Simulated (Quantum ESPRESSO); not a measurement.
# YbO under changes of volume

One of the cells (14.349 Å³/atom); the others are scaled copies at fixed shape and fractional positions:

```
Yb O
1.0
     0.00000    2.43000    2.43000
     2.43000    0.00000    2.43000
     2.43000    2.43000    0.00000
Yb O
1 1
Direct
  0.00000 0.00000 0.00000
  0.50000 0.50000 0.50000
```

* Program: Quantum ESPRESSO 7.5
* Functional: PBE
* Potentials or basis: SSSP 1.3 efficiency PBE
* Cutoff: 748 eV
* Density cutoff: 5987 eV
* k mesh: 9 × 9 × 9
* Occupations: fermi-dirac, width 0.05 eV
* Spin: collinear spin, ferromagnetic start
* Starting moments: [1.0, 0.0] μB

| volume (Å³/atom) | energy over the lowest point (meV/atom) | pressure (GPa) |
| --- | --- | --- |
| 13.488 | 5.23 | 3.9 |
| 13.775 | 0.26 | 1.4 |
| 14.062 | 0.00 | -1.1 |
| 14.349 | 3.95 | -3.4 |
| 14.636 | 11.46 | -5.0 |
| 14.923 | 21.84 | -6.6 |
| 15.210 | ? | ? |

What does the run at 15.210 Å³/atom give?

Energy over the lowest point 34.67 meV/atom; pressure -8.0 GPa.

Worked out: A Birch-Murnaghan fit of order 3 (a polynomial in V^(-2/3)) to the other rows has its minimum at 13.93 Å³/atom with B0 = V·E''(V) = 120 GPa and B' = 6.7. It gives 34.80 meV/atom at 15.210 Å³/atom, against the run's 34.67, and -dE/dV = -7.9 GPa, against -8.0.

Energies are extrapolated to zero smearing.

Caveats: without U or exact exchange the f levels are misplaced, which can close gaps and shift moments and volumes.

Time and hardware: 7 timed runs behind this (PBE single point; inputs of 2 atoms) took 99 s to 2 min of wall time each (median 1.8 min), on one thread of Arm Neoverse V1. Launch command: `OMP_NUM_THREADS=1 pw.x -in pw.in > pw.out`. The hosts were shared with other jobs, which can slow a run.
